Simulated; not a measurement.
## Varying the input for SrMg$_{2}$Sb$_{2}$

The reference input for the program (plane-wave DFT with PAW):

```yaml
crystal:
  lattice:
    - [4.7000002608, 0.0, 0.0]
    - [-2.3500001304, 4.0703196236, 0.0]
    - [0.0, 0.0, 7.83]
  atoms:
    - { symbol: Sr, position: [0.0, 0.0, 0.0] }
    - { symbol: Mg, position: [0.3333333333, 0.6666666667, 0.6286] }
    - { symbol: Mg, position: [0.6666666667, 0.3333333333, 0.3714] }
    - { symbol: Sb, position: [0.3333333333, 0.6666666667, 0.2571] }
    - { symbol: Sb, position: [0.6666666667, 0.3333333333, 0.7429] }
basis:
  ecutwfc: 420
kpoints:
  mp_grid: { grid: [6, 6, 2] }
hamiltonian:
  xc: pbe
scf:
  occupations: { method: gaussian, width: 0.1 }
output:
  forces: true
  stress: true
  eigenvalues: true
```

Command:

```bash
dft run input.yaml --threads 1 --pin off --max-ram 1331MiB --backend cpu --events-out ev --progress --plain --runs-dir out
```

The run converges in 7 SCF iterations on 14 irreducible k-points: pressure 1.12 GPa, largest force 0.070 eV/Å, gap on the sampled k-points 0.98 eV.

These settings were drawn at random to show what each does; none of the numbers is a converged property of the crystal. Each trial's input is given as a difference from the reference's; energies are extrapolated to zero smearing where there is one, and pressure is positive in compression. Charged cells sit in a uniform background, and their pressures hang on that convention.

Trial 1:

```diff
 basis:
-  ecutwfc: 420
+  ecutwfc: "12 Ha"
 kpoints:
-  mp_grid: { grid: [6, 6, 2] }
+  mp_grid: { grid: [3, 3, 2] }
 hamiltonian:
-  xc: pbe
+  xc: pw92
 scf:
-  occupations: { method: gaussian, width: 0.1 }
+  occupations: { method: fermi_dirac, width: "100 K" }
+  convergence: { dr2_threshold: "1e-8 eV" }
+  max_iter: 95
+nspin: 2
```

How does this run end?

The program refuses the input:

```text
Error: YAML parse error: error: line 26 column 1: unknown field `nspin`, expected one of crystal, accuracy, basis, kpoints, hamiltonian, magnetization, projection, total_charge, correlation, batch, efield, external_charges, scf, relax, neb, saddle, md, ramp, phonons, dielectric, real_time, elastic, magnetic_configurations, gw, evaluate, workflow, output, checkpoint, execution
```

Next try, without the unknown key:

```diff
-nspin: 2
```

The run converges in 8 SCF iterations on 6 irreducible k-points: pressure -1.66 GPa, largest force 0.055 eV/Å, gap on the sampled k-points 1.17 eV. It warns that the cutoff lies under the recommended one, 420 eV for these potentials; that the SCF threshold is loose for the stress.

Trial 2:

```diff
 basis:
-  ecutwfc: 420
+  ecutwfc: "17 Ry"
 hamiltonian:
+  dispersion: d3bj
 output:
-  stress: true
+  stress: false
```

What happens?

The run converges in 8 SCF iterations on 14 irreducible k-points: largest force 0.051 eV/Å (unreliable at so low a cutoff), gap on the sampled k-points 0.95 eV. It warns that the cutoff lies under the recommended one, 420 eV for these potentials.

Trial 3:

```diff
 basis:
+  ecutrho_ratio: 0
 kpoints:
-  mp_grid: { grid: [6, 6, 2] }
+  mp_grid: { grid: [3, 3, 1] }
 scf:
+  n_extra_bands: -2
+  convergence: { dr2_threshold: "1e-6 eV" }
+  max_iter: 64
```

What happens?

The program refuses the input:

```text
Error: YAML parse error: error: line 21 column 18: invalid u64
```

Next try, with these keys changed back:

```diff
 scf:
-  n_extra_bands: -2
```

The program refuses the input:

```text
Error: invalid value for `basis.ecutrho_ratio`: must be in [1, 1024]; got 0
```

Next try, with these keys changed back:

```diff
 basis:
-  ecutrho_ratio: 0
```

The run converges in 7 SCF iterations on 3 irreducible k-points: energy 17.4 meV per atom above the reference, pressure 1.18 GPa, largest force 0.120 eV/Å, gap on the sampled k-points 1.22 eV. It warns that the SCF threshold is loose for the forces; that the SCF threshold is loose for the stress.

Trial 4:

```diff
 basis:
-  ecutwfc: 420
+  ecutwfc: "13 Ha"
+  ecutrho_ratio: 3
 kpoints:
-  mp_grid: { grid: [6, 6, 2] }
+  mp_grid: { grid: [3, 3, 1] }
 hamiltonian:
-  xc: pbe
+  xc: pw92
 scf:
-  occupations: { method: gaussian, width: 0.1 }
+  occupations: { method: fermi_dirac, width: "1000 K" }
+  mixing: { ndim: 2 }
+  initial_density: { chi_scale: 0, normalization: atom }
+  max_iter: 75
+magnetization:
+  spin_polarized: true
+  initial_magnetization: 0.0
+  spin_locking: { lock_magnetization: hard }
```

What happens?

The run converges in 12 SCF iterations on 3 irreducible k-points: pressure -1.79 GPa, largest force 0.090 eV/Å, cell moment 0.00 μB. It warns that the cutoff lies under the recommended one, 420 eV for these potentials; that no starting moments were given; that the SCF threshold is loose for the stress.

Trial 5:

```diff
 scf:
+  n_extra_bands: 8
+  max_iter: 100
```

What happens?

The run converges in 7 SCF iterations on 14 irreducible k-points: the reference's energy to 0.01 meV per atom, pressure 1.12 GPa, largest force 0.070 eV/Å, gap on the sampled k-points 0.98 eV.

Trial 6 (one atom moved):

```diff
 crystal:
   atoms:
-    - { symbol: Sb, position: [0.6666666667, 0.3333333333, 0.7429] }
+    - { symbol: Sb, position: [0.6666666667, 0.3333333333, 0.749285696] }
+total_charge: 1
 basis:
+  xc_grid: 3
 kpoints:
-  mp_grid: { grid: [6, 6, 2] }
+  mp_grid: { kspacing: 0.66 }
```

What does the program give?

The run converges in 10 SCF iterations on 6 irreducible k-points: pressure 4.17 GPa (with the neutralising background of the charged cell), largest force 0.297 eV/Å, no gap.

Trial 7:

```diff
 basis:
+  ecutrho_ratio: 4
 hamiltonian:
-  xc: pbe
+  xc: lda
```

How does this run end?

The run converges in 7 SCF iterations on 14 irreducible k-points: pressure -1.84 GPa, largest force 0.038 eV/Å, gap on the sampled k-points 0.93 eV.

Trial 8 (strained):

```diff
 crystal:
   lattice:
-    - [4.7000002608, 0.0, 0.0]
-    - [-2.3500001304, 4.0703196236, 0.0]
-    - [0.0, 0.0, 7.83]
+    - [4.6286231988, 0.0024260005, -0.0056479156]
+    - [-2.3122106213, 4.0914460308, 0.000885137]
+    - [-0.0094091866, -0.0037296744, 7.8925504614]
+total_charge: 0.25
 basis:
-  ecutwfc: 420
+  ecutwfc: 250
 kpoints:
-  mp_grid: { grid: [6, 6, 2] }
+  mp_grid: { grid: [1, 5, 1] }
 hamiltonian:
-  xc: pbe
+  xc: blyp
 scf:
-  occupations: { method: gaussian, width: 0.1 }
+  occupations: { method: methfessel_paxton, width: 0.012 }
```

How does this run end?

The run converges in 19 SCF iterations on 3 irreducible k-points: pressure 6.15 GPa (with the neutralising background of the charged cell) (unreliable at so low a cutoff), largest force 0.764 eV/Å (unreliable too), no gap. It warns that the cutoff lies under the recommended one, 420 eV for these potentials. Forces of BLYP on these PAW sets can be off by 10 %.

Trial 9:

```diff
-basis:
-  ecutwfc: 420
+basis: {}
 kpoints:
-  mp_grid: { grid: [6, 6, 2] }
+  mp_grid: { grid: [3, 3, 1] }
 hamiltonian:
+  pseudopotentials: { kind: nc }
 scf:
+  lower_state_search: "off"
```

What happens?

The run converges in 9 SCF iterations on 3 irreducible k-points: at 1143 eV, the cutoff that these potentials take when none is typed, pressure 1.19 GPa, largest force 0.123 eV/Å, gap on the sampled k-points 1.22 eV.

Trial 10:

```diff
 basis:
-  ecutwfc: 420
+  ecutwfc: 300
 kpoints:
-  mp_grid: { grid: [6, 6, 2] }
+  mp_grid: { grid: [3, 3, 1] }
 scf:
+  mixing: { algorithm: anderson }
+  max_iter: 83
+accuracy: low
```

What happens?

The run converges in 8 SCF iterations on 3 irreducible k-points: energy 67.7 meV per atom above the reference, pressure 1.18 GPa, largest force 0.118 eV/Å, gap on the sampled k-points 1.22 eV. It warns that the cutoff lies under the recommended one, 420 eV for these potentials.

Trial 11:

```diff
 basis:
-  ecutwfc: 420
+  ecutwfc: 500
 kpoints:
-  mp_grid: { grid: [6, 6, 2] }
+  mp_grid: { grid: [3, 3, 1] }
 hamiltonian:
-  xc: pbe
+  xc: r2scan
```

What does the program give?

The run converges in 7 SCF iterations on 3 irreducible k-points: pressure 0.64 GPa, largest force 0.051 eV/Å, gap on the sampled k-points 1.60 eV.

Trial 12:

```diff
 basis:
-  ecutwfc: 420
+  ecutwfc: "17 Ha"
 scf:
+  n_extra_bands: 1
```

What does the program give?

The run converges in 8 SCF iterations on 14 irreducible k-points: energy 0.39 meV per atom below the reference, pressure 1.12 GPa, largest force 0.070 eV/Å, gap on the sampled k-points 0.98 eV.

Wall time of the runs with 5 atoms in the input, where recorded: PBE+D3(BJ) single point, 3.7 s; BLYP single point, 3.8 s; r2SCAN single point, 9.3 s; LDA single point (3 runs), 3.3 to 11 s each; PBE single point (7 runs), 2.1 to 12 s each. They ran on one thread (processor not recorded). This isn't a like-for-like benchmark. The program was a development build.
